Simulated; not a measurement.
**Ti and its substituted relatives**

Theory: DFT PBE, scalar-relativistic, plane waves, PAW. Settings: 420 eV cutoff, 12×12×14 k-mesh, Gaussian smearing of 0.10 eV, no spin polarisation.

Starting point, cell and atoms relaxed:

```cif
data_structure
_symmetry_space_group_name_H-M 'P6/mmm'
_symmetry_Int_Tables_number 191
_cell_length_a 4.5795
_cell_length_b 4.5795
_cell_length_c 2.8322
_cell_angle_alpha 90.000
_cell_angle_beta 90.000
_cell_angle_gamma 120.000
_cell_volume 51.44
loop_
_atom_site_label
_atom_site_type_symbol
_atom_site_symmetry_multiplicity
_atom_site_Wyckoff_symbol
_atom_site_fract_x
_atom_site_fract_y
_atom_site_fract_z
_atom_site_occupancy
Ti1 Ti 1 a 0.00000 0.00000 0.00000 1
Ti2 Ti 2 d 0.33333 0.66667 0.50000 1
```

Each substitution replaces an element on all its sites; cell and atoms are then relaxed within the symmetry of the start. The crystals needn't be the stable forms of their compositions. Mesh and smearing follow each crystal's size and gap, and all runs are without spin polarisation.

Energies of formation count from the elements' standard states in the same functional (gases as molecules, bromine and mercury as crystals, carbon as graphite, phosphorus as black phosphorus), at zero temperature and without zero-point motion.

Spin-orbit coupling is left out, which matters for the bands and energies of heavy elements.

Problem. Rank these by volume per atom, smallest first.
A. Ru (Ti→Ru)
B. Hf (Ti→Hf)
C. Pb (Ti→Pb)
D. Si (Ti→Si)
E. Ti (the start)
F. Ge (Ti→Ge)
G. Zr (Ti→Zr)

Solution. A (14.11 Å³), D (14.76 Å³), E (17.15 Å³), F (19.28 Å³), B (22.31 Å³), G (23.11 Å³), C (32.05 Å³).

Problem. Rank them by formation energy in this structure, most negative first. Some lie within 10 meV/atom of each other, which is a tie at this accuracy.
A. Si (Ti→Si)
B. Ru (Ti→Ru)
C. Pb (Ti→Pb)
D. Hf (Ti→Hf)
E. Ge (Ti→Ge)
F. Ti (the start)
G. Zr (Ti→Zr)

Solution. F (-0.006 eV/atom), G (-0.001 eV/atom), D (0.043 eV/atom), C (0.051 eV/atom), B (0.261 eV/atom), E (0.326 eV/atom), A (0.500 eV/atom).

Cost: 14 of the runs behind this needed 1.4 s to 2.5 min of wall time each (median 11 s), on 1 to 4 threads of Arm Neoverse V2 or Intel Xeon 6975P-C (Granite Rapids), where recorded. Some hosts were shared, and the program was a development build.
